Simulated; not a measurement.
LiPt2 (Fd-3m) under several functionals

Plane-wave DFT with scalar-relativistic PAW potentials. The same structure was relaxed (cell and atoms, symmetry kept) in separate runs at each level. No spin polarisation.

Problem. How do the levels PBE, PBEsol, r2SCAN compare?

Solution.
| level | cutoff (eV) | k mesh | V (Å³/atom) | a (Å) | B0 (GPa) |
| --- | --- | --- | --- | --- | --- |
| PBEsol | 420 | 8×8×8 | 16.528 | 7.348 | 154 |
| r2SCAN | 500 | 8×8×8 | 16.746 | 7.380 | 149 |
| PBE | 420 | 8×8×8 | 17.148 | 7.438 | 136 |

The usual order of volumes, PBEsol < PBE, holds here (16.528, 17.148 Å³/atom). As a rule PBEsol, built on the gradient expansion of slowly varying densities, lies between LDA and PBE; PBE's stronger gradient term for exchange weakens bonds. r2SCAN lies 2.3 % under PBE in volume. B0 goes from 153.9 to 136.2 GPa as the volume grows by 3.7 %; on one curve with B' = 5.1 the volume alone, B ∝ V^(−B'), would give 127.7 GPa, and the rest of the difference is the functional's own stiffness.

Spin–orbit coupling is left out, which can shift energies with elements as heavy as these.

Cost: 24 of the runs behind this (inputs of 6 atoms) took 3.2 to 61 s of wall time each (median 6.7 s), on one thread of Arm Neoverse V2 or Intel Xeon 6975P-C (Granite Rapids), where recorded. Some hosts were shared with other jobs. The program was a development build.
